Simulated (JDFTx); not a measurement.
# AgO under changes of volume

One of the cells (13.963 Å³/atom); the others are scaled copies at fixed shape and fractional positions:

```
Ag O
1.0
     0.00000    2.40800    2.40800
     2.40800    0.00000    2.40800
     2.40800    2.40800    0.00000
Ag O
1 1
Direct
  0.00000 0.00000 0.00000
  0.75000 0.75000 0.75000
```

| Item | Value |
| --- | --- |
| Program | JDFTx 1.7.0 (patched build) |
| Functional | PBE |
| Potentials or basis | PseudoDojo-SR-PBE-0.5-standard |
| Cutoff | 1143 eV |
| Density cutoff | 4572 eV |
| k mesh | 10 × 10 × 10 |
| Occupations | fermi-dirac, width 0.05 eV |
| Spin | no spin polarisation |

```csv
volume (Å³/atom),energy over the lowest point (meV/atom),pressure (GPa)
13.125,194.03,30.2
13.404,?,?
13.683,104.07,21.6
13.963,69.58,18.0
14.242,41.14,14.7
14.521,18.12,11.7
14.800,0.00,9.0
```

Question: What does the run at 13.404 Å³/atom give?

Answer: Energy over the lowest point 145.33 meV/atom; pressure 25.7 GPa.

Worked out: A Birch-Murnaghan fit of order 3 (a polynomial in V^(-2/3)) to the other rows has no minimum within the range. It gives 145.29 meV/atom at 13.404 Å³/atom, against the run's 145.33, and -dE/dV = 25.7 GPa, against 25.7.

Energies are extrapolated to zero smearing.

Caveats: an odd number of electrons without spin polarisation forces a metal; a magnetic or distorted state may lie lower.

Timing: 6 timed runs behind this (PBE equation of state; inputs of 2 atoms) took 64 to 69 s of wall time each (median 65 s), on one thread of Arm Neoverse V2. Launch command: `jdftx -c 1 -i AgO.in -o AgO.out`. The hosts were shared, so the times are rough.
